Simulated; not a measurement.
# Compressing InSb: a fit and a missing row

InSb, P6_3mc, a = 4.680 Å, c = 7.701 Å. This isn't the usual stable structure of the compound. The program: PBE, PAW, 420 eV, Γ-centred 10×10×6 mesh on 4 atoms, Gaussian smearing 0.10 eV; no spin polarisation. Shape and atoms are relaxed at each volume; pressure is positive in compression.

```tsv
V (Å³/atom)	P (GPa)
34.324	?
35.419	1.19
36.515	-0.01
37.610	-1.01
38.705	-1.85
```

Take V0 = 36.515 Å³/atom, count pressures from its P0 = -0.01 GPa, fit the third-order Birch–Murnaghan form to the other rows, and predict the missing pressure.

With the Eulerian strain f = ½[(V0/V)^(2/3) − 1] and y = (P − P0)/[3f(1 + 2f)^(5/2)], the form is the line y = B0 + 1.5 B0 (B0′ − 4) f. Rows (f, y): 0.01026, 37.1; -0.00975, 35.9; -0.01904, 35.5. Means f = -0.006177, y = 36.167; Σ(Δf)² = 0.0004484, ΣΔfΔy = 0.02487; the slope is their ratio. y = 36.51 + 55.46 f GPa, so B0 = 36.5 GPa and B0′ = 4 + 2 × (55.46)/(3 × 36.51) = 5.01. At V = 34.324, f = 0.02106, y = 37.68 and P = 2.63 GPa. The run gave 2.62 GPa, so the fit is 0.01 GPa too high, a small miss on the scale of the series. The form still works here, 33 % of the fitted range beyond its end.

Wall times with 4 atoms in the input, where recorded: PBE fixed-volume relaxation (4 runs), 71 s to 2.4 min each; PBE cell relaxation, 2.7 min. They ran on one thread of Intel Xeon Platinum 8488C (Sapphire Rapids). The times give a sense of scale, and aren't a controlled comparison. The hosts were shared with other jobs. The program was a development build.
